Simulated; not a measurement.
Runs of the program on InP. Symmetry: P6_3mc, No. 186, hexagonal system. Conventional cell: a = 4.168 Å, b = 4.168 Å, c = 6.840 Å, α = 90.00°, β = 90.00°, γ = 120.00°. In (site symmetry 3m) is surrounded by 4 P at 2.55 to 2.56 Å. P (site symmetry 3m) is surrounded by 4 In at 2.55 to 2.56 Å. Measurements of this composition are mostly on another form, of space group No. 216.

| task | level | potentials or basis | cell | k mesh | cutoff (eV) | smearing | atoms under strain | points for each segment of the path | gap on the mesh (eV) | pressure (GPa) |
| --- | --- | --- | --- | --- | --- | --- | --- | --- | --- | --- |
| relaxation of cell and atoms | r2SCAN+rVV10 | built-in PAW | relaxed | 7 × 7 × 4 | 500 | fermi-dirac 0.05 eV | - | - | 1.13 | 0.0 |
| single point | PBE | built-in PAW | as given | 7 × 7 × 4 | 600 | fermi-dirac 0.05 eV | - | - | 0.66 | 1.7 |
| elastic constants | LDA | built-in PAW | as given | 6 × 6 × 4 | 420 | fixed | relaxed | - | 0.42 | -2.6 |
| band structure | PBE | NC | as given | 7 × 7 × 4 | 952 | fermi-dirac 0.05 eV | - | 14 | (a) | 1.8 |
| band structure | BLYP | built-in PAW | as given | 7 × 7 × 4 | 420 | fermi-dirac 0.05 eV | - | 14 | (b) | 5.1 |

Alike in all rows: no spin polarisation.

Problem. Estimate the missing entries.

Solution. (a) 0.65; (b) 0.53.

Caveats: spin-orbit coupling is left out, which moves the levels of the heavy elements; the PAW data sets come from PBE, with cores solved anew for the run's functional, which leaves a small shift of forces and pressure (some runs); odd divisions of the mesh miss points on the zone boundary, where band edges often lie, so the gap on the mesh can be too wide (some runs); the plane-wave basis is chosen anew once the cell has moved, so the energies of steps on either side of that aren't comparable (some runs).

A k mesh can miss the band edges, and the runs leave out spin-orbit coupling on In.

Timing: 5 timed runs behind this (inputs of 4 atoms) took 7.9 s to 3.1 min of wall time each (median 61 s), on 2 threads of Intel Xeon at 2.5 GHz (Skylake/Cascade Lake). Among them: PBE single point, 7.9 s; BLYP band structure, 21 s; PBE band structure, 61 s; LDA elastic-constant run, 3.1 min. Launch command: `dft run input.yaml --threads 2 --pin off --max-ram 5120MiB --backend cpu --events-out ev --progress --plain --runs-dir out`. This isn't a like-for-like benchmark. The hosts were shared with other jobs. The program was a development build.
